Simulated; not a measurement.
# Al5Cu6: the cost of one run

Computed with an electronic-structure code (DFT PBE, scalar-relativistic, plane waves, PAW, unless a step's input says otherwise).

### Step 1. The structure to begin with

It takes space group C2/m (No. 12, monoclinic). The conventional cell has a = 12.065 Å, b = 4.105 Å, c = 23.666 Å, α = 90.00°, β = 90.00°, γ = 90.00°. Around Cu (site symmetry m) lie 3 Al at 2.47 to 2.59 Å and 2 Cu at 2.53 to 2.57 Å. Al (site symmetry m) is surrounded by 5 Cu at 2.54 to 2.68 Å and 2 Al at 2.90 Å. Around Al (site symmetry m) lie 7 Cu at 2.47 to 2.73 Å. Cu (site symmetry m) is surrounded by 5 Al at 2.42 to 2.68 Å and 4 Cu at 2.53 to 2.65 Å. Cu (site symmetry m) has 7 Al at 2.54 to 2.73 Å and 4 Cu at 2.57 to 2.65 Å as nearest neighbours. Around Al (site symmetry 2/m) lie 6 Cu at 2.42 to 2.58 Å.

Structure file:

```
CELL_PARAMETERS angstrom
4.10500 0.00000 0.00000
-2.05250 6.03267 0.00000
0.00000 0.00000 23.66604
ATOMIC_POSITIONS crystal
Cu 0.32825 0.65651 0.38029
Al 0.53151 0.06302 0.41549
Al 0.78346 0.56691 0.43368
Cu 0.16154 0.32308 0.44541
Cu 0.36566 0.73131 0.48707
Al 0.99238 0.98476 0.50000
Cu 0.61911 0.23822 0.51293
Cu 0.82322 0.64645 0.55459
Al 0.20131 0.40262 0.56632
Al 0.45326 0.90651 0.58451
Cu 0.65651 0.31302 0.61971
```

Slab cut from the bulk at the bulk's listed lattice constants, lower half held.

### Step 2. Relaxing the atoms

The input, input.yaml:

```yaml
crystal:
  lattice:
    - [4.105, 0.0, 0.0]
    - [-2.0525, 6.03266933, 0.0]
    - [0.0, 0.0, 23.6660369434]
  atoms:
    - { symbol: Cu, position: [0.32825469, 0.65650939, 0.380291809] }
    - { symbol: Al, position: [0.53150813, 0.06301627, 0.4154860093] }
    - { symbol: Al, position: [0.78345549, 0.56691098, 0.4336816594] }
    - { symbol: Cu, position: [0.16153997, 0.32307994, 0.4454130595] }
    - { symbol: Cu, position: [0.36565629, 0.73131257, 0.4870715199] }
    - { symbol: Al, position: [0.99238204, 0.98476408, 0.5] }
    - { symbol: Cu, position: [0.61910779, 0.23821559, 0.5129284801] }
    - { symbol: Cu, position: [0.82322411, 0.64644822, 0.5545869405] }
    - { symbol: Al, position: [0.20130859, 0.40261718, 0.5663183406] }
    - { symbol: Al, position: [0.45325595, 0.90651189, 0.5845139907] }
    - { symbol: Cu, position: [0.65650939, 0.31301877, 0.619708191] }
basis:
  ecutwfc: 420.0
  fft_grid_basis: typed
kpoints:
  mp_grid: { grid: [7, 5, 1] }
hamiltonian:
  xc: pbe
  pseudopotentials: { kind: paw }
scf:
  occupations: { method: gaussian, width: 0.1 }
output:
  forces: true
  eigenvalues: true
efield:
  axis: 3
  dipole_correction: true
  ramp_width: 0.04
relax:
  adjacent_minimum: "off"
  f_tol: 0.04
  max_steps: 40
  constraints: [{ sites: [0, 1, 2, 3, 4] }]
```

Started as:

```
dft run input.yaml --threads 2 --pin off --max-ram 4423MiB --backend cpu --events-out ev --progress --plain --runs-dir out
```

**Question.** How long does this run take on 2 threads of Intel Xeon 6975P-C (Granite Rapids), shared host, and how much memory does it need?

About 2.5 min, with a peak of 1.2 GiB.
